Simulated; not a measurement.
AlGaP2: tetragonal deformation path

The calculation used DFT PBE, scalar-relativistic, plane waves, PAW. Settings: plane waves to 420 eV, k-mesh 8×8×6 (Γ-centred), Gaussian smearing 0.05 eV. No spin polarisation. Energies are free energies at this smearing, counted from the undisturbed cell; pressure is positive in compression.

Zero of the scan (relaxed at this level; it needn't be the usual structure):

```yaml
crystal:
  lattice:
    - [3.89608, 0.00000, 0.00000]
    - [0.00000, 3.89608, 0.00000]
    - [0.00000, 0.00000, 5.50200]
  atoms:
    - { symbol: Al, position: [0.50000, 0.50000, 0.50000] }
    - { symbol: Ga, position: [0.00000, 0.00000, 0.00000] }
    - { symbol: P, position: [0.00000, 0.50000, 0.25116] }
    - { symbol: P, position: [0.50000, 0.00000, 0.74884] }
```

At fixed volume and fractional coordinates, lengths along (0.000, 0.000, 1.000) are scaled against those across it; ρ is that ratio over its starting value.

| ρ | ΔE (meV/atom) | pressure (GPa) | gap on the mesh (eV) |
| --- | --- | --- | --- |
| 0.800 | 111.4 | -1.4 | 0.11 |
| 0.850 | 63.9 | -0.8 | 0.54 |
| 0.920 | 18.7 | -0.2 | 1.11 |
| 0.960 | 4.7 | 0.0 | 1.42 |
| 1.000 | 0.0 | 0.0 | 1.67 |
| 1.050 | 7.5 | 0.0 | 1.42 |
| 1.100 | 30.3 | -0.2 | 1.17 |
| 1.200 | 121.9 | -0.6 | 0.57 |
| 1.300 | 271.7 | -1.1 | 0.00 |

Where the gap reads zero the k-mesh, chosen for the insulator, is on the coarse side.

Cost: 9 runs of about 1.3 core-minutes in all, on Arm Neoverse V2 (shared hosts).